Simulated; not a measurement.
## Relaxation of CsCl

Computed with DFT PBE, scalar-relativistic, plane waves, PAW. Settings: 420 eV cutoff, 6×6×6 k-mesh, Gaussian smearing of 0.02 eV, no spin polarisation.

What was changed in LiI: I → Cl, Li → Cs on all its sites, cell and atoms relaxed.

Command:

```bash
dft run input.yaml --threads 1 --pin off --max-ram 2560MiB --backend cpu --events-out ev --progress --plain --runs-dir out
```

Input:

```yaml
crystal:
  lattice:
    - [0.0, 3.5955159094, 3.5955159094]
    - [3.5955159094, 0.0, 3.5955159094]
    - [3.5955159094, 3.5955159094, 0.0]
  atoms:
    - { symbol: Cs, position: [0.0, 0.0, 0.0] }
    - { symbol: Cl, position: [0.5, 0.5, 0.5] }
basis:
  ecutwfc: 420
kpoints:
  mp_grid: { grid: [6, 6, 6] }
hamiltonian:
  xc: pbe
scf:
  occupations: { method: gaussian, width: 0.02 }
output:
  forces: true
  stress: true
  eigenvalues: true
  write_density: true
  write_potential: true
  elf: true
  volumetric_format: npy
relax:
  adjacent_minimum: "off"
  f_tol: 0.01
  max_steps: 60
  cell: { stress_tol: 0.1 }
```

F is the free energy. Steps run on the plane waves of an earlier cell, but the last one, and at times one on the way, on a freshly chosen basis, so a repeated geometry can differ a little in energy.

Steps:

```tsv
step	F − F(1) (eV)	largest force component (eV/Å)	V (Å³/atom)	P (GPa)
1	0.0000	0.000	46.482	-0.52
2	-0.0043	0.000	45.684	-0.35
3	-0.0074	0.000	44.161	0.04
4	-0.0074	0.000	44.161	0.04
```

Relaxed structure:

```yaml
crystal:
  lattice:
    - [0.00000, 3.53466, 3.53466]
    - [3.53466, 0.00000, 3.53466]
    - [3.53466, 3.53466, 0.00000]
  atoms:
    - { symbol: Cs, position: [0.00000, 0.00000, 0.00000] }
    - { symbol: Cl, position: [0.50000, 0.50000, 0.50000] }
```

Symmetry: Fm-3m, No. 225, cubic system. Conventional cell: a = 7.069 Å, b = 7.069 Å, c = 7.069 Å, α = 90.00°, β = 90.00°, γ = 90.00°. Cs (site symmetry m-3m) is surrounded by 6 Cl at 3.53 Å. Cl (site symmetry m-3m) has 6 Cs at 3.53 Å as nearest neighbours.

The run converged. The run took 6.5 s on 1 thread of AMD EPYC 7R43 64-Core Processor (Zen 3) (shared host), peak memory 0.38 GiB.